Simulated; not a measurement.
This TePt structure is the end of a relaxation. It was relaxed at this level from a cell as deposited in COD.

The calculation used DFT PBE, scalar-relativistic, plane waves, PAW. Cutoff 420 eV, Γ-centred mesh, Gaussian smearing, no spin polarisation.

```yaml
crystal:
  lattice:
    - [2.00811, 1.15938, 6.84828]
    - [-2.00811, 1.15938, 6.84828]
    - [0.00000, -2.31876, 6.84828]
  atoms:
    - { symbol: Te, position: [0.59617, 0.59617, 0.59617] }
    - { symbol: Te, position: [0.40383, 0.40383, 0.40383] }
    - { symbol: Pt, position: [0.86935, 0.86935, 0.86935] }
    - { symbol: Pt, position: [0.13065, 0.13065, 0.13065] }
```

The zero of energy is the elements' standard structures at the same level; no fitted shifts are applied.

Question: What space group does it have?

Answer: R-3m (No. 166). Conventional cell: a = 4.016 Å, c = 20.545 Å. Te is surrounded by 3 Pt at 2.63 Å; Pt is surrounded by 3 Te at 2.63 Å and 3 Pt at 2.75 Å.

Question: What is its formation energy per atom?

Answer: −0.33 eV/atom. It lies below the elements, which doesn't yet make it stable against other compounds or structures.

Question: Is it a metal?

Answer: Yes, bands cross the Fermi level on the 12×12×12 mesh.

The last run used a 12×12×12 mesh for its 4-atom cell and Gaussian smearing of 0.10 eV. No dispersion correction is applied, so the spacing and binding between layers, chains or molecules are poorly described. Spin–orbit coupling, which can matter for Pt and Te, is left out. The reference form of Te is held partly by dispersion forces, which this level lacks. Symmetry constrained the relaxation, so the result can be a saddle point.

Wall time of the runs with 4 atoms in the input, where recorded: PBE single point, 6 s; PBE cell relaxation (2 runs), 35 s to 3.5 min each. They ran on one thread of Arm Neoverse V1. Launch command: `dft run input.yaml --threads 1 --pin off --max-ram 2560MiB --backend cpu --events-out ev --progress --plain --runs-dir out`. Each time covers all that its run computed. The hosts were shared with other jobs. The program was a development build.
